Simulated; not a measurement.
Below is a relaxed structure of NiGe. The cell was found from a structure generator's guess, not taken from experiment.

Theory: DFT PBE, scalar-relativistic, plane waves, PAW. Cutoff 420 eV, Γ-centred mesh, Gaussian smearing, no spin polarisation.

```
CELL_PARAMETERS angstrom
3.56507 0.00000 0.00000
-1.78253 3.08744 0.00000
0.00000 0.00000 2.64539
ATOMIC_POSITIONS crystal
Ni 0.00000 0.00000 0.50000
Ge 0.66667 0.33333 0.00000
```

Formation energies are uncorrected and refer to the elements' standard structures at the same level.

Task: Find its symmetry and describe it.

Result: P-6m2 (No. 187), the tungsten carbide type. Conventional cell: a = 3.565 Å, c = 2.645 Å. Ni has 6 Ge at 2.45 Å and 2 Ni at 2.65 Å; around Ge lie 6 Ni at 2.45 Å and 2 Ge at 2.65 Å.

Task: What is its formation energy per atom?

Result: −0.15 eV/atom.

Task: Is it a metal?

Result: Yes, bands cross the Fermi level on the 12×12×16 mesh.

Task: From what recipe could a structure generator have reached it?

Result: One such recipe: species swapped into a database cell of CrC (P-6m2, No. 187). Other recipes can lead to the same cell.

The last run used a 12×12×16 mesh (in the run's order of axes) for its 2-atom cell and Gaussian smearing of 0.10 eV. Trial moments died out on the coarse mesh, so the last step has no spin; another magnetic start might hold. A structure relaxed within its symmetry needn't be a true minimum. Another cell of the same search, in P6_3/mmc, lies 129 meV/atom lower, so this cell isn't the stable form at this level. A cell as deposited in COD, relaxed alike (Pnma), lies 29 meV/atom below the lowest cell that the search refined.

Time and hardware: 4 of the runs behind this (PBE cell relaxation; inputs of 2 to 8 atoms) took 45 s to 5.4 min of wall time each, on one thread of Arm Neoverse V1. Launch command: `dft run input.yaml --threads 1 --pin off --max-ram 2560MiB --backend cpu --events-out ev --progress --plain --runs-dir out`. The hosts were shared with other jobs. The program was a development build.
